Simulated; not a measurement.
NbC (Niobocarbide):

```xyz
2
Lattice="0.0000 2.2346 2.2346 2.2346 0.0000 2.2346 2.2346 2.2346 0.0000" Properties=species:S:1:pos:R:3 pbc="T T T"
Nb    0.0000    0.0000    0.0000
C     2.2346    2.2346    2.2346
```

```yaml
Program: an electronic-structure code
Task: relaxation of cell and atoms
Functional: PBEsol
Dispersion: D3(BJ)
Potentials_or_basis: all-electron LAPW, scalar-relativistic
Basis_error_allowed: 0.001 eV/atom
k_mesh: 10 × 10 × 10
Occupations: fermi-dirac, width 0.05 eV
Spin: no spin polarisation
```

At the start: volume 11.16 Å³/atom.

Q: Where does the relaxation end?

A: Over 5 steps the energy falls by 13.5 meV/atom and the volume is 10.77 Å³/atom (-3.4 %); space group Fm-3m (No. 225, to 0.05 Å).

The path:
| step | energy change (eV) | largest force (eV/Å) | volume (Å³) |
| --- | --- | --- | --- |
| 1 | 0.0000 | 0.0000 | 22.32 |
| 2 | -0.0190 | 0.0000 | 21.15 |
| 3 | -0.0270 | 0.0000 | 21.57 |
| 4 | -0.0270 | 0.0000 | 21.55 |
| 5 | -0.0270 | 0.0000 | 21.55 |

Final structure:
```yaml
crystal:
  lattice:
    - [0.00000, 2.20866, 2.20866]
    - [2.20866, 0.00000, 2.20866]
    - [2.20866, 2.20866, 0.00000]
  atoms:
    - { symbol: Nb, position: [0.00000, 0.00000, 0.00000] }
    - { symbol: C, position: [0.50000, 0.50000, 0.50000] }
```

The PBEsol+D3(BJ) cell relaxation behind this (2 atoms in its input) needed 24 s on one thread of Arm Neoverse V1, with a peak memory of 0.3 GiB. Command: `dft run input.yaml --threads 1 --pin off --max-ram 3072MiB --backend cpu --events-out ev --progress --plain --runs-dir out`. The host was shared, and the program was a development build.
